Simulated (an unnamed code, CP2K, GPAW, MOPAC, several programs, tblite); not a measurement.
**Many methods on one cell: HgBr2 (Cmc2_1)**

HgBr2 (started from an entry of an open crystallographic database), relaxed with r2SCAN+rVV10 in the unnamed code, was computed with several methods. Space group Cmc2_1 (No. 36), orthorhombic; conventional cell a = 4.409 Å, b = 6.858 Å, c = 12.515 Å, 31.54 Å³ an atom. Hg has 2 Br at 2.50 Å; Br has 1 Hg at 2.50 Å. No spin polarisation and no zero-point or thermal motion.

```cif
data_structure
_symmetry_space_group_name_H-M 'P 1'
_symmetry_Int_Tables_number 1
_cell_length_a 4.0767
_cell_length_b 4.0767
_cell_length_c 12.5152
_cell_angle_alpha 90.000
_cell_angle_beta 90.000
_cell_angle_gamma 114.529
_cell_volume 189.22
loop_
_atom_site_label
_atom_site_type_symbol
_atom_site_fract_x
_atom_site_fract_y
_atom_site_fract_z
_atom_site_occupancy
Hg1 Hg 0.83807 0.16193 0.49600 1
Hg2 Hg 0.16193 0.83807 0.99600 1
Br1 Br 0.11188 0.88812 0.36438 1
Br2 Br 0.88812 0.11188 0.86438 1
Br3 Br 0.43593 0.56407 0.12762 1
Br4 Br 0.56407 0.43593 0.62762 1
```

Gaps and times are for a single point on this cell; volume and bulk modulus come from each method's own relaxation or energy curve at fixed shape, which is too stiff where a cell has free coordinates or axes. Times are rough, from shared hosts (Arm Neoverse V2), and each method has its own mesh and cell size. A double dagger marks a value from a curve with shape and coordinates held. A star marks a curve whose lowest point is an end point. PM6 (MOPAC), PM7 (MOPAC), GFN1-xTB (tblite), GFN2-xTB (tblite) treat a cluster of cells at its zone centre, which samples few k points: where these miss a band edge, the gap comes out too large for that reason alone. Gaps from k meshes are read at a limited set of points (mesh, symmetry points, PBE's band edges), so each method's own least gap may be somewhat smaller. xTB and the PM methods were fitted mostly to molecules, and can miss a solid's gap by electronvolts. Minimal bases can be far off for gaps. Curves at held shape can't give the bulk modulus of a layered or molecular crystal, so none is listed. GLLB-SC's gap includes the derivative discontinuity. d marks a direct gap, i an indirect one (no mark: not told apart), a dash a value that wasn't computed or didn't pass its checks.

```json
{"method": "GFN1-xTB (tblite)", "kind": "tight binding", "gap (eV)": "3.94", "own volume (Å³/atom)": "30.60‡", "bulk modulus (GPa)": "–", "atoms computed": "48", "processor time": "–"}
{"method": "GFN2-xTB (tblite)", "kind": "tight binding", "gap (eV)": "3.25", "own volume (Å³/atom)": "34.56*‡", "bulk modulus (GPa)": "–", "atoms computed": "48", "processor time": "–"}
{"method": "PM6 (MOPAC)", "kind": "semi-empirical", "gap (eV)": "7.68", "own volume (Å³/atom)": "–", "bulk modulus (GPa)": "–", "atoms computed": "48", "processor time": "–"}
{"method": "PM7 (MOPAC)", "kind": "semi-empirical", "gap (eV)": "8.22", "own volume (Å³/atom)": "28.60*‡", "bulk modulus (GPa)": "–", "atoms computed": "48", "processor time": "–"}
{"method": "light PBE (260 eV, its own mesh)", "kind": "light plane-wave", "gap (eV)": "2.22 i", "own volume (Å³/atom)": "–", "bulk modulus (GPa)": "–", "atoms computed": "6", "processor time": "6.6 s"}
{"method": "PBE/SZV (CP2K)", "kind": "small basis", "gap (eV)": "2.48 i", "own volume (Å³/atom)": "–", "bulk modulus (GPa)": "–", "atoms computed": "6", "processor time": "–"}
{"method": "PBE/DZVP (CP2K)", "kind": "small basis", "gap (eV)": "2.24 i", "own volume (Å³/atom)": "34.16‡", "bulk modulus (GPa)": "–", "atoms computed": "6", "processor time": "–"}
{"method": "PBE", "kind": "semilocal", "gap (eV)": "2.20 i", "own volume (Å³/atom)": "–", "bulk modulus (GPa)": "–", "atoms computed": "6", "processor time": "34 s"}
{"method": "r2SCAN", "kind": "semilocal", "gap (eV)": "2.62 i", "own volume (Å³/atom)": "–", "bulk modulus (GPa)": "–", "atoms computed": "6", "processor time": "68 s"}
{"method": "GLLB-SC (GPAW)", "kind": "model potential", "gap (eV)": "3.80", "own volume (Å³/atom)": "–", "bulk modulus (GPa)": "–", "atoms computed": "6", "processor time": "–"}
```

Against r2SCAN (2.62 eV) the nearest gap at the points sampled is that of PBE/SZV (CP2K) (-0.14 eV) and the farthest that of PM7 (MOPAC) (+5.60 eV). r2SCAN is only a yardstick of convenience: semilocal gaps usually lie below measured ones, which GLLB-SC and hybrids aim to mend.

Spin-orbit coupling is left out; in compounds of Pb, Bi, Tl or Hg it can lower a gap by up to about 1 eV, split its edges or invert the bands.
